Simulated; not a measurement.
A plane-wave DFT run (scalar-relativistic PAW potentials unless the input names others): input and command.

```yaml
crystal:
  lattice:
    - [6.13, 0.0, 0.0]
    - [0.0, 3.87, 0.0]
    - [0.0, 0.0, 6.32]
  atoms:
    - { symbol: Sn, position: [0.8138683131, 0.75, 0.593167189] }
    - { symbol: Sn, position: [0.1861316869, 0.25, 0.406832811] }
    - { symbol: Sn, position: [0.6861316869, 0.25, 0.093167189] }
    - { symbol: Sn, position: [0.3138683131, 0.75, 0.906832811] }
    - { symbol: Pd, position: [0.9871871054, 0.75, 0.1837178556] }
    - { symbol: Pd, position: [0.0128128946, 0.25, 0.8162821444] }
    - { symbol: Pd, position: [0.5128128946, 0.25, 0.6837178556] }
    - { symbol: Pd, position: [0.4871871054, 0.75, 0.3162821444] }
basis:
  ecutwfc: 420
kpoints:
  mp_grid: { grid: [6, 10, 6] }
hamiltonian:
  xc: pbe
  hubbard: { sites: [{ species: Pd, l: d, u_eff: 20.0 }] }
scf:
  occupations: { method: gaussian, width: 0.1 }
  max_iter: 100
output:
  forces: true
  eigenvalues: true
  stress: true
```

```bash
dft run input.yaml --threads 2 --pin off --max-ram 5120MiB --backend cpu --events-out ev --progress --plain --runs-dir out
```

Abridged log:
```
Sn: projections on atomic orbitals take those of the free atom [Kr] 4d10 5s2 5p2, of charge +0.00 (hamiltonian.pseudopotentials.projection_atoms); the dataset's partial waves leave at most 5.0e-6 of an orbital's norm unspanned inside its sphere
Pd: projections on atomic orbitals take those of the free atom [Ar 3d10] 4s2 4p6 4d10, of charge +0.00 (hamiltonian.pseudopotentials.projection_atoms); the dataset's partial waves leave at most 1.0e-5 of an orbital's norm unspanned inside its sphere
Pseudopotentials: kind: paw
Pseudopotential: Sn, paw, valence charge 14, recommended cutoff 420 eV (normal)
Pseudopotential: Pd, paw, valence charge 18, recommended cutoff 420 eV (normal)
Functional definition: PBE
Crystal: 8 atoms, lattice volume = 149.930 Å³
Basis set: ecut = 420 eV, 2937 PW (Γ), exchange–correlation on 90×54×90 points (8 copies of the dense FFT grid, shifted against one another)
Bands: 77, of which v1, the nominal top of the filled ones, is band 64 counted from 1 (63 counted from 0)
Symmetry: 8 space group operations
Space group: Pnma (ITA 62), of the structure as read, at distance tolerance 5.3e-5 Å
k-points: 96 of 360
Initial density: superposition of atomic densities (chi_scale 0.1, normalization cell, long waves of neutral atoms under a Hubbard term (reshape's long-wave potential 0.00 eV rms, cloud 2.78 Å wide))
Initial wavefunctions: pseudopotential atomic-orbital guess
Functional: x = pbe(κ = 0.804, μ = 0.21951497), c = pbe(β = 0.06672455)
SCF iter   1: F=—  HF=-51978.015553 eV  |F-HF|=—  |Δ(HF+E_count)|=         —  Δρ=4.19e-2  dr2=2.31e0  ethr=1.80e-3  ⟨swp⟩=2.1  Hψ=36425  notcnv=0
SCF iter   2: F=—  HF=-51977.635093 eV  |F-HF|=—  |Δ(HF+E_count)|=   3.80e-1  Δρ=2.00e-2  dr2=4.44e-1  ethr=1.80e-3  ⟨swp⟩=2.0  Hψ=11128  notcnv=0
SCF iter   3: F=—  HF=-51977.599857 eV  |F-HF|=—  |Δ(HF+E_count)|=   3.52e-2  Δρ=5.69e-3  dr2=3.31e-2  ethr=3.47e-4  ⟨swp⟩=2.0  Hψ=11386  notcnv=0  defer=176
SCF iter   4: F=—  HF=-51977.601995 eV  |F-HF|=—  |Δ(HF+E_count)|=   2.14e-3  Δρ=1.09e-3  dr2=2.59e-3  ethr=2.58e-5  ⟨swp⟩=2.0  Hψ=11685  notcnv=0  defer=176
SCF iter   5: F=—  HF=-51977.601829 eV  |F-HF|=—  |Δ(HF+E_count)|=   1.65e-4  Δρ=2.78e-4  dr2=1.59e-4  ethr=2.02e-6  ⟨swp⟩=2.0  Hψ=9573  notcnv=0  defer=176
SCF iter   6: F=—  HF=-51977.601803 eV  |F-HF|=—  |Δ(HF+E_count)|=   2.61e-5  Δρ=7.61e-5  dr2=1.33e-5  ethr=1.24e-7  ⟨swp⟩=2.8  Hψ=12756  notcnv=0  defer=176
SCF iter   7: F=—  HF=-51977.601803 eV  |F-HF|=—  |Δ(HF+E_count)|=   1.30e-7  Δρ=3.22e-5  dr2=2.55e-6  ethr=1.04e-8  ⟨swp⟩=2.0  Hψ=11765  notcnv=0  defer=176
SCF iter   8: F=—  HF=-51977.601803 eV  |F-HF|=—  |Δ(HF+E_count)|=   1.63e-7  Δρ=9.44e-6  dr2=1.09e-7  ethr=1.99e-9  ⟨swp⟩=2.1  Hψ=11667  notcnv=0  defer=176
SCF iter   9: F=-51977.601803 eV  HF=-51977.601803 eV  |F-HF|=1.46e-9  |Δ(HF+E_count)|=   3.73e-9  Δρ=2.38e-6  dr2=1.07e-8  ethr=7.81e-11  ⟨swp⟩=7.4  Hψ=28945  notcnv=0
SCF 1 converged in 9 iterations: F = -51977.601803 eV  dr2 = 1.07e-8
SCF converged after 9 iterations
Free energy (F): -51977.601803 eV
Harris-Foulkes:  -51977.601803 eV  (|F-HF|=1.46e-9)
Internal energy: -51977.589201 eV  (E = F + TS)
E sigma→0 (E₀):  -51977.595502 eV
Entropy (-TS):   -0.012602 eV (-1.575 meV/atom)
Fermi energy:    15.569778 eV
--- Forces (eV/Å), atoms counted from 1 ---
  atom   1  Sn     0.29853872     0.00000000     0.09306276
  atom   2  Sn    -0.29853872     0.00000000    -0.09306276
  atom   3  Sn    -0.29853872     0.00000000     0.09306276
  atom   4  Sn     0.29853872     0.00000000    -0.09306276
  atom   5  Pd    -0.20816550     0.00000000    -0.35547969
  atom   6  Pd     0.20816550     0.00000000     0.35547969
  atom   7  Pd     0.20816550     0.00000000    -0.35547969
  atom   8  Pd    -0.20816550     0.00000000     0.35547969
--- Stress (GPa, compression-positive) ---
       15.597592       0.000000       0.000000
        0.000000      16.180381       0.000000
        0.000000       0.000000      14.189093
  P = ⅓ Tr σ = 15.3224 GPa (153.224 kbar)
Occupation matrices written to <dir>
```

**Question.** Find the fault.

**Answer.** The fault is an enormous or negative U (hamiltonian.hubbard: not typed → {"sites": [{"species": "Pd", "l": "d", "u_eff": 20.0}]}, the first being the value of the sound run). Setting it back cures it. The run converged all the same, with an energy at zero smearing 1.8 eV/atom above the reference's (the Hamiltonian itself differs), pressure 15.32 GPa, largest force 0.412 eV/Å, no gap on the mesh, so convergence alone doesn't show that an input is right. A reference run on usual settings, whose relaxation ended at this geometry, converged, and the end of its own relaxation has pressure 7.46 GPa, largest force 0.000 eV/Å, no gap on the mesh (its cell was held, or driven to that pressure on purpose).

Time: 52 s on 2 threads of Arm Neoverse V2, on a shared host, peak memory 1.5 GiB.